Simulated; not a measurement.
**From ZrGa2 to ZrGe2**

```
Ga Zr
1.0
     0.00000    4.02098    0.00000
     6.49055   -2.01049    0.00000
     0.00000    0.00000   -4.15085
Ga Zr
4 2
Direct
  0.00000 0.00000 0.00000
  0.17600 0.35200 0.50000
  0.82400 0.64800 0.50000
  0.50000 0.00000 0.50000
  0.35100 0.70200 0.00000
  0.64900 0.29800 0.00000
```

Computed with plane-wave PAW DFT: PBE, 420 eV cutoff, 8×8×8 Γ-centred mesh, fermi-dirac occupations of width 0.100 eV. Spin: none. Single points at fixed atoms.

Now every Ga is replaced by Ge on the same fractional sites, and the cell goes from 18.06 to 18.58 Å³ an atom (a = 4.059 Å, b = 6.860 Å, c = 4.191 Å, α = 90.00°, β = 90.00°, γ = 107.21°; 8×8×8 Γ-centred mesh, fermi-dirac occupations of width 0.024 eV).

How do gap, charges, pressure and binding respond?

The runs give:

```csv
quantity,ZrGa2,ZrGe2
pressure (GPa),0.0,0.0
formation energy (eV/atom),-0.569,-0.390
```

Mean Bader charges in e: Ga -0.55 becomes Ge -0.63; Zr +1.11 → +1.26. Ge is more electronegative than Ga (Pauling 2.01 against 1.81); its site moves by -0.08 e an atom, and Zr by +0.15. Neither shows a clear gap on its mesh. At these unrelaxed cells the formation energy of ZrGa2 is the lower, by 0.18 eV an atom.

Origins: ZrGa2, a database entry at a slightly scaled volume; ZrGe2, a known structure type with other elements put in, at an estimated volume. An invented cell need not be a known compound.

Caveats: atoms and cells are not relaxed; pressure is positive in compression; a dash marks a value that doesn't apply or isn't given.

Cost: of two timed runs behind this (inputs of 6 atoms), the shorter took 99 s of wall time and the longer 2.2 min, on one thread (processor not recorded). The program was a development build.
